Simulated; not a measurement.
Crystal: CaO.

```
CELL_PARAMETERS angstrom
0.00000 2.40356 2.40356
2.40356 0.00000 2.40356
2.40356 2.40356 0.00000
ATOMIC_POSITIONS crystal
Ca 0.00000 0.00000 0.00000
O 0.50000 0.50000 0.50000
```

The cell is a database's computed one.

Base run:

```yaml
Program: an electronic-structure code
Functional: r2SCAN
Potentials_or_basis: all-electron LAPW, scalar-relativistic
Cutoff: 246 eV
Density_cutoff: 983 eV
Basis_error_allowed: 0.001 eV/atom
k_mesh: 10 × 10 × 10
Occupations: fermi-dirac, width 0.05 eV
Spin: no spin polarisation
```

Its results: band gap on the k mesh 4.20 eV, indirect (least direct gap 4.58 eV); pressure -0.9 GPa.

Task: After a change of settings the same cell gave: band gap on the k mesh 3.76 eV, indirect (least direct gap 4.13 eV); pressure 5.4 GPa. Which change was it?
A. functional from r2SCAN to RPBE
B. functional from r2SCAN to LDA
C. functional from r2SCAN to revPBE
D. functional from r2SCAN to PBE; occupations from fermi-dirac, width 0.05 eV to gaussian, width 0.05 eV

Result: A.

r2SCAN gives the wider gap, since meta-GGAs in the generalised Kohn-Sham scheme recover part of the derivative discontinuity.

Not every run made on this cell is shown here.

Cost: 6 timed runs behind this (inputs of 2 atoms) needed 5.7 to 8.7 s of wall time each (median 6.8 s), on one thread of various Arm Neoverse and Intel Xeon processors. For example: revPBE band structure, 5.7 s; r2SCAN band structure, 8.7 s. Each time covers all that its run computed. The hosts were shared, so the times are rough. The program was a development build.
